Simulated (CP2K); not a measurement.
Runs of CP2K 2026.2 on HfC. Symmetry: Fm-3m, No. 225, cubic system. The conventional cell has a = 4.650 Å, b = 4.650 Å, c = 4.650 Å, α = 90.00°, β = 90.00°, γ = 90.00°. Hf (site symmetry m-3m) is surrounded by 6 C at 2.32 Å. C (site symmetry m-3m) is surrounded by 6 Hf at 2.32 Å. 

```csv
task,level,potentials or basis,cell,smearing,EPS_DEFAULT,NGRIDS,points a segment of the path (NPOINTS),bands added on the path,CUTOFF of the grids,gap on the mesh (eV),pressure (GPa),V0 of scaled cells (Å³/atom),B0 (GPa)
band structure,LDA,"GTH_POTENTIALS Hf GTH-PADE-q12, C GTH-PADE-q4; TZVP-MOLOPT-PBE-GTH basis",as given,fermi-dirac 0.05 eV,1.0E-9,4,6,2,450 Ry,none,-49.4,-,-
equation of state,PBEsol,"POTENTIAL_UZH Hf GTH-PBE-q12, C GTH-PBE-q4; TZVP-MOLOPT-PBE-GTH basis",as given,fermi-dirac 0.05 eV,1.0E-10,5,-,-,450 Ry,-,-,12.23,(a)
equation of state,r2SCAN,"POTENTIAL_UZH Hf GTH-SCAN-q12, C GTH-SCAN-q4; TZVP-MOLOPT-SCAN-GTH basis",as given,fermi-dirac 0.0259 eV,1.0E-9,5,-,-,675 Ry,-,-,12.25,(b)
band structure,PBEsol,"POTENTIAL_UZH Hf GTH-PBE-q12, C GTH-PBE-q4; TZVP-MOLOPT-PBE-GTH basis",as given,fermi-dirac 0.01 eV,1.0E-9,5,6,4,450 Ry,none,-6.5,-,-
single point,PBEsol,"POTENTIAL_UZH Hf GTH-PBE-q12, C GTH-PBE-q4; TZVP-MOLOPT-PBE-GTH basis",as given,fermi-dirac 0.05 eV,1.0E-10,4,-,-,450 Ry,none,-6.5,-,-
single point,PBEsol,"POTENTIAL_UZH Hf GTH-PBE-q12, C GTH-PBE-q4; TZVP-MOLOPT-PBE-GTH basis","atoms moved at random, drawn with an rms of 0.05 Å",fermi-dirac 0.05 eV,1.0E-10,4,-,-,450 Ry,none,-6.3,-,-
band structure,r2SCAN,"POTENTIAL_UZH Hf GTH-SCAN-q12, C GTH-SCAN-q4; TZVP-MOLOPT-SCAN-GTH basis",as given,fermi-dirac 0.05 eV,1.0E-10,4,6,4,675 Ry,none,-5.9,-,-
```

Alike in all rows: no spin polarisation; k mesh 10 × 10 × 10.

**Question.** Fill in the values left out.

**Answer.** (a) 248; (b) 262.

Caveats: the basis of atomic orbitals isn't converged, which shifts pressures, moduli and gaps; the potentials were made for another functional, which shifts forces and pressure (some runs); spin-orbit coupling is left out, which moves the levels of the heavy elements (some runs); the pressure on the cell as given is tens of GPa (some runs); the fit is doubtful: noisy points or a state that changes with volume (some runs).

A k mesh can miss the band edges, and the runs leave out spin-orbit coupling on Hf.

A gap of «none» marks a metal or a gap under the smearing width.

Runs at the PBE level aren't shown here.

Wall times with 2 atoms in the input: LDA band structure, 70 s; PBEsol band structure, 73 s; PBEsol single point (2 runs), 90 s to 2.3 min each; r2SCAN band structure, 2.4 min; PBEsol equation of state, 11 min; r2SCAN equation of state, 15 min. They ran on one thread of Arm Neoverse V2. The times give a sense of scale, and aren't a controlled comparison. The hosts were shared with other jobs.
